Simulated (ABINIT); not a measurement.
# PbO (Litharge) (P4/nmm) in ABINIT: a series of runs

Runs on PbO (Litharge). Level: PBE. Tasks: single point.

Everything below comes from runs of ABINIT 10.8.3 (patched build). Logs are shortened: lines on timing, memory, paths and dates and some standing lists are left out, and cuts for length are marked. The log counts tension as positive stress, the text compression.

### 1 The crystal as given

It takes space group P4/nmm (No. 129, tetragonal). Conventional cell: a = 3.990 Å, b = 3.990 Å, c = 5.010 Å, α = 90.00°, β = 90.00°, γ = 90.00°. Pb (site symmetry 4mm) is surrounded by 4 O at 2.33 Å. O (site symmetry -4m2) is surrounded by 4 Pb at 2.33 Å.

### 2 Single point, PBE

File run.abi:

```
pp_dirpath "./"
pseudos "Pb.GGA_PBE-JTH.xml, O.GGA_PBE-JTH.xml"

acell 7.5400072373 7.5400072373 9.4675278844
rprim
     1.0000000000     0.0000000000     0.0000000000
     0.0000000000     1.0000000000     0.0000000000
     0.0000000000     0.0000000000     1.0000000000
ntypat 2
znucl 82 8
natom 4
typat 1 1 2 2
xred
     0.5000000000     0.0000000000     0.7600000000
     0.0000000000     0.5000000000     0.2400000000
     0.5000000000     0.5000000000     0.0000000000
     0.0000000000     0.0000000000     0.0000000000

ecut 23.0
pawecutdg 45.0
pawxcdev 0

kptopt 1
ngkpt 7 7 6
nshiftk 1
shiftk 0.0 0.0 0.0

ixc 11

nband 24
occopt 3
tsmear 0.05 eV

nstep 100
tolvrs 1.0e-9

iomode 3
prtwf 0
prtden 0
prteig 0
prtebands 0
enunit 2
```

Potentials or basis: JTH PAW PBE v2.0.

Run with:

```console
> abinit run.abi > log 2>&1
```

run.abo:

```text
.Version 10.8.3 of ABINIT
 Symmetries : space group P4/n m m (#129); Bravais tP (primitive tetrag.)
================================================================================
 Values of the parameters that define the memory need of the present run
     intxc =       0    ionmov =       0      iscf =      17    lmnmax =      18
     lnmax =       6     mgfft =      45  mpssoang =       3    mqgrid =    3001
     natom =       4  nloc_mem =       2    nspden =       1   nspinor =       1
    nsppol =       1      nsym =      16    n1xccc =       1    ntypat =       2
    occopt =       3   xclevel =       2
       mpw =        2874          nfft =       58320          nkpt =          40
 PAW method is used; the additional fine FFT grid is defined by:
   mgfftf=        60    nfftf =    138240
================================================================================
================================================================================

--------------------------------------------------------------------------------
------------- Echo of variables that govern the present computation ------------
--------------------------------------------------------------------------------
 -outvars: echo values of preprocessed input variables --------
            acell      7.5400072373E+00  7.5400072373E+00  9.4675278844E+00 Bohr
              amu      2.07200000E+02  1.59994000E+01
             ecut      2.30000000E+01 Hartree
           enunit           2
              ixc          11
         kptrlatt        7    0    0      0    7    0      0    0    6
          kptrlen      5.27800507E+01
            natom           4
            nband          24
            ngfft          36      36      45
          ngfftdg          48      48      60
             nkpt          40
            nstep         100
             nsym          16
           ntypat           2
           occopt           3
        pawecutdg      4.50000000E+01 Hartree
         pawxcdev           0
           prtden           0
        prtebands           0
           prteig           0
            prtwf           0
          spgroup         129
           tolvrs      1.00000000E-09
           tsmear      1.83746611E-03 Hartree
            typat      1  1  2  2
           useylm           1
           xangst      1.9949999987E+00  0.0000000000E+00  3.8075999974E+00
                       0.0000000000E+00  1.9949999987E+00  1.2023999992E+00
                       1.9949999987E+00  1.9949999987E+00  0.0000000000E+00
                       0.0000000000E+00  0.0000000000E+00  0.0000000000E+00
            xcart      3.7700036187E+00  0.0000000000E+00  7.1953211921E+00
                       0.0000000000E+00  3.7700036187E+00  2.2722066923E+00
                       3.7700036187E+00  3.7700036187E+00  0.0000000000E+00
                       0.0000000000E+00  0.0000000000E+00  0.0000000000E+00
             xred      5.0000000000E-01  0.0000000000E+00  7.6000000000E-01
                       0.0000000000E+00  5.0000000000E-01  2.4000000000E-01
                       5.0000000000E-01  5.0000000000E-01  0.0000000000E+00
                       0.0000000000E+00  0.0000000000E+00  0.0000000000E+00
            znucl       82.00000    8.00000

================================================================================

 chkinp: Checking input parameters for consistency.

================================================================================
== DATASET  1 ==================================================================

--- !DatasetInfo
iteration_state: {dtset: 1, }
dimensions: {natom: 4, nkpt: 40, mband: 24, nsppol: 1, nspinor: 1, nspden: 1, mpw: 2874, }
cutoff_energies: {ecut:  23.0, pawecutdg:  45.0, }
electrons: {nelect:   4.00000000E+01, charge:   0.00000000E+00, occopt:   3.00000000E+00, tsmear:   1.83746611E-03, }
meta: {optdriver: 0, ionmov: 0, optcell: 0, iscf: 17, paral_kgb: 0, }
...

 Exchange-correlation functional for the present dataset will be:
  GGA: Perdew-Burke-Ernzerhof functional - ixc=11
  J.P.Perdew, K.Burke, M.Ernzerhof, PRL 77, 3865 (1996)

 Real(R)+Recip(G) space primitive vectors, cartesian coordinates (Bohr,Bohr^-1):
 R(1)=  7.5400072  0.0000000  0.0000000  G(1)=  0.1326259  0.0000000  0.0000000
 R(2)=  0.0000000  7.5400072  0.0000000  G(2)=  0.0000000  0.1326259  0.0000000
 R(3)=  0.0000000  0.0000000  9.4675279  G(3)=  0.0000000  0.0000000  0.1056242
 Unit cell volume ucvol=  5.3824514E+02 bohr^3
 Angles (23,13,12)=  9.00000000E+01  9.00000000E+01  9.00000000E+01 degrees

 Coarse grid specifications (used for wave-functions):

 getcut: wavevector=  0.0000  0.0000  0.0000  ngfft=  36  36  45
         ecut(hartree)=     23.000   => boxcut(ratio)=   2.15272
[... 105 lines left out ...]
force_length_stats: {min:   0.00000000E+00, max:   3.23182481E-04, mean:   1.61591241E-04, }
...

 Integrated electronic density in atomic spheres:
 ------------------------------------------------
 Atom  Sphere_radius  Integrated_density
    1        2.40264         11.34126324
    2        2.40264         11.34126324
    3        1.41465          4.48279608
    4        1.41465          4.48279608

================================================================================

 ----iterations are completed or convergence reached----

 Mean square residual over all n,k,spin=   13.847E-07; max=  12.528E-04
 reduced coordinates (array xred) for    4 atoms
       0.500000000000      0.000000000000      0.760000000000
       0.000000000000      0.500000000000      0.240000000000
       0.500000000000      0.500000000000      0.000000000000
       0.000000000000      0.000000000000      0.000000000000
 rms dE/dt=  1.2491E-03; max dE/dt=  3.0597E-03; dE/dt below (all hartree)
    1       0.000000000000      0.000000000000      0.003059739151
    2       0.000000000000      0.000000000000     -0.003059739151
    3       0.000000000000      0.000000000000      0.000000000000
    4       0.000000000000      0.000000000000      0.000000000000

 cartesian coordinates (angstrom) at end:
    1      1.99499999865799     0.00000000000000     3.80759999742689
    2      0.00000000000000     1.99499999865799     1.20239999918744
    3      1.99499999865799     1.99499999865799     0.00000000000000
    4      0.00000000000000     0.00000000000000     0.00000000000000

 cartesian forces (hartree/bohr) at end:
    1     -0.00000000000000    -0.00000000000000    -0.00032318248102
    2     -0.00000000000000    -0.00000000000000     0.00032318248102
    3     -0.00000000000000    -0.00000000000000    -0.00000000000000
    4     -0.00000000000000    -0.00000000000000    -0.00000000000000
 frms,max,avg= 1.3193870E-04 3.2318248E-04   0.000E+00  0.000E+00  0.000E+00 h/b

 cartesian forces (eV/Angstrom) at end:
    1     -0.00000000000000    -0.00000000000000    -0.01661871135767
    2     -0.00000000000000    -0.00000000000000     0.01661871135767
    3     -0.00000000000000    -0.00000000000000    -0.00000000000000
    4     -0.00000000000000    -0.00000000000000    -0.00000000000000
 frms,max,avg= 6.7845605E-03 1.6618711E-02   0.000E+00  0.000E+00  0.000E+00 e/A
 length scales=  7.540007237300  7.540007237300  9.467527884400 bohr
              =  3.989999997316  3.989999997316  5.009999996614 angstroms
 Fermi (or HOMO) energy (hartree) =   0.21910   Average Vxc (hartree)=  -0.33955
 Eigenvalues (hartree) for nkpt=  40  k points:
 kpt#   1, nband= 24, wtk=  0.00340, kpt=  0.0000  0.0000  0.0000 (reduced coord)
  -0.47849   -0.45951   -0.39536   -0.39536   -0.39350   -0.39254   -0.39019   -0.38765
  -0.38725   -0.38725   -0.38662   -0.33839   -0.06919   -0.05526    0.04004    0.04004
   0.13262    0.13520    0.13520    0.19267    0.28121    0.39703    0.39703    0.39830
      occupation numbers for kpt#   1
   2.00000    2.00000    2.00000    2.00000    2.00000    2.00000    2.00000    2.00000
   2.00000    2.00000    2.00000    2.00000    2.00000    2.00000    2.00000    2.00000
   2.00000    2.00000    2.00000    2.00000    0.00000    0.00000    0.00000    0.00000
 prteigrs : prtvol=0 or 1, do not print more k-points.

 Fermi (or HOMO) energy (eV) =   5.96208   Average Vxc (eV)=  -9.23958
 Eigenvalues (   eV  ) for nkpt=  40  k points:
 kpt#   1, nband= 24, wtk=  0.00340, kpt=  0.0000  0.0000  0.0000 (reduced coord)
 -13.02026  -12.50377  -10.75836  -10.75836  -10.70763  -10.68159  -10.61766  -10.54846
 -10.53770  -10.53770  -10.52042   -9.20811   -1.88267   -1.50372    1.08959    1.08959
   3.60887    3.67903    3.67903    5.24281    7.65213   10.80378   10.80378   10.83831
 prteigrs : prtvol=0 or 1, do not print more k-points.

--- !EnergyTerms
iteration_state     : {dtset: 1, }
comment             : Components of total free energy in Hartree
kinetic             :  2.52209055828527E+01
hartree             :  5.05964188014223E+01
xc                  : -1.09395145286785E+01
Ewald energy        : -1.13569001609615E+02
psp_core            :  4.18201724967256E+00
local_psp           : -1.57297188031021E+02
PAW spherical_terms :  4.70956871060056E+01
internal            : -1.54710675429361E+02
'-kT*entropy'       : -1.42818819280291E-09
total_energy        : -1.54710675430789E+02
total_energy_eV     : -4.20989194552382E+03
...

--- !EnergyTermsDC
iteration_state     : {dtset: 1, }
comment             : '"Double-counting" decomposition of free energy'
band_energy         : -8.58960760230546E+00
Ewald energy        : -1.13569001609615E+02
psp_core            :  4.18201724967256E+00
xc_dc               : -4.84586563565160E+01
PAW spherical_terms :  1.17245689532155E+01
internal            : -1.54710679365548E+02
'-kT*entropy'       : -1.42818819280291E-09
total_energy_dc     : -1.54710679366976E+02
total_energy_dc_eV  : -4.20989205263291E+03
...

--- !EnergyTermsWithPAWCore
iteration_state     : {dtset: 1, }
comment             : 'Components of total free energy, including PAW core contributions'
Total energy        : -4.19146020695844E+04
Total energy DC     : -4.19146020735206E+04
Total energy (eV)   : -1.14055442626206E+06
Total energy DC (eV): -1.14055442636917E+06
...

 Cartesian components of stress tensor (hartree/bohr^3)
  sigma(1 1)= -1.11607609E-04  sigma(3 2)=  0.00000000E+00
  sigma(2 2)= -1.11607609E-04  sigma(3 1)=  0.00000000E+00
  sigma(3 3)= -7.51987986E-05  sigma(2 1)=  0.00000000E+00

-Cartesian components of stress tensor (GPa)         [Pressure=  2.9265E+00 GPa]
- sigma(1 1)= -3.28360922E+00  sigma(3 2)=  0.00000000E+00
- sigma(2 2)= -3.28360922E+00  sigma(3 1)=  0.00000000E+00
- sigma(3 3)= -2.21242504E+00  sigma(2 1)=  0.00000000E+00

== END DATASET(S) ==============================================================
================================================================================

 -outvars: echo values of variables after computation  --------
            acell      7.5400072373E+00  7.5400072373E+00  9.4675278844E+00 Bohr
           etotal     -1.5471067937E+02
            fcart     -0.0000000000E+00 -0.0000000000E+00 -3.2318248102E-04
                      -0.0000000000E+00 -0.0000000000E+00  3.2318248102E-04
                      -0.0000000000E+00 -0.0000000000E+00 -0.0000000000E+00
                      -0.0000000000E+00 -0.0000000000E+00 -0.0000000000E+00
           strten     -1.1160760878E-04 -1.1160760878E-04 -7.5198798640E-05
                       0.0000000000E+00  0.0000000000E+00  0.0000000000E+00
           xangst      1.9949999987E+00  0.0000000000E+00  3.8075999974E+00
                       0.0000000000E+00  1.9949999987E+00  1.2023999992E+00
                       1.9949999987E+00  1.9949999987E+00  0.0000000000E+00
                       0.0000000000E+00  0.0000000000E+00  0.0000000000E+00
             xred      5.0000000000E-01  0.0000000000E+00  7.6000000000E-01
                       0.0000000000E+00  5.0000000000E-01  2.4000000000E-01
                       5.0000000000E-01  5.0000000000E-01  0.0000000000E+00
                       0.0000000000E+00  0.0000000000E+00  0.0000000000E+00
 Calculation completed.
```

It took 4.3 min on 1 thread of Arm Neoverse V1, shared host; peak memory 0.19 GiB.

What came out:

* Free energy: -4209.8921 eV
* Pressure: 2.9 GPa
* Largest force: 0.017 eV/Å
* Band gap on the k mesh: 1.42 eV, indirect (least direct gap 2.37 eV)
* Valence electrons inside the program's atomic spheres: Pb 11.34; O 4.48

Forces in eV/Å, atoms in the order of the input:
```
Pb   0.000  0.000 -0.017
Pb   0.000  0.000  0.017
O    0.000  0.000  0.000
O    0.000  0.000  0.000
```

Stress tensor (GPa, compression positive):
```
3.28 0.00 0.00
0.00 3.28 0.00
0.00 0.00 2.21
```

Levels at points of the mesh, in eV from the valence-band top:
| k point | band 17 | band 18 | band 19 | band 20 | band 21 | band 22 | band 23 | band 24 |
| --- | --- | --- | --- | --- | --- | --- | --- | --- |
| (0.00, 0.00, 0.00) | -1.63 | -1.56 | -1.56 | 0.00 | 2.41 | 5.56 | 5.56 | 5.60 |
| (0.00, 0.00, 0.50) | -1.67 | -1.59 | -1.59 | -0.93 | 2.04 | 3.95 | 3.95 | 4.23 |

Caveat: spin-orbit coupling is left out, which as a rule narrows the gap of such compounds by several tenths of an eV; an odd mesh through Γ misses points on the zone boundary, where band edges often lie.

### 3 Single point, PBE

run.abi, as its differences from that of step 2:

```diff
@@ -1,3 +1,3 @@
 pp_dirpath "./"
-pseudos "Pb.GGA_PBE-JTH.xml, O.GGA_PBE-JTH.xml"
+pseudos "Pb.GGA_PBE-JTH_sp.xml, O.GGA_PBE-JTH.xml"
 
@@ -29,3 +29,3 @@
 
-nband 24
+nband 14
 occopt 3
```

Potentials or basis: JTH PAW PBE v2.0 sp.

Run with:

```console
> abinit run.abi > log 2>&1
```

It took 1.7 min on 1 thread of Arm Neoverse V1, shared host; peak memory 0.18 GiB.

Results (log left out):

```yaml
Free_energy: -1079.9496 eV
Pressure: 5.1 GPa
Largest_force: 0.314 eV/Å
Band_gap_on_the_k_mesh: 1.37 eV, indirect (least direct gap 2.23 eV)
Valence_electrons_inside_the_program's_atomic_spheres: Pb 2.80; O 4.48
```

Forces in eV/Å, atoms in the order of the input:
```
Pb   0.000  0.000 -0.314
Pb   0.000  0.000  0.314
O    0.000  0.000  0.000
O    0.000  0.000  0.000
```

Stress tensor (GPa, compression positive):
```
5.83 0.00 0.00
0.00 5.83 0.00
0.00 0.00 3.66
```

Levels at points of the mesh, in eV from the valence-band top:
```csv
k point,band 7,band 8,band 9,band 10,band 11,band 12,band 13,band 14
"(0.00, 0.00, 0.00)",-1.63,-1.48,-1.48,0.00,2.35,5.48,5.48,5.52
"(0.00, 0.00, 0.50)",-1.69,-1.51,-1.51,-0.89,1.97,3.92,3.92,4.23
```

Caveat: spin-orbit coupling is left out, which as a rule narrows the gap of such compounds by several tenths of an eV; this set keeps more shells in the core, which shifts pressures and gaps; an odd mesh through Γ misses points on the zone boundary, where band edges often lie.
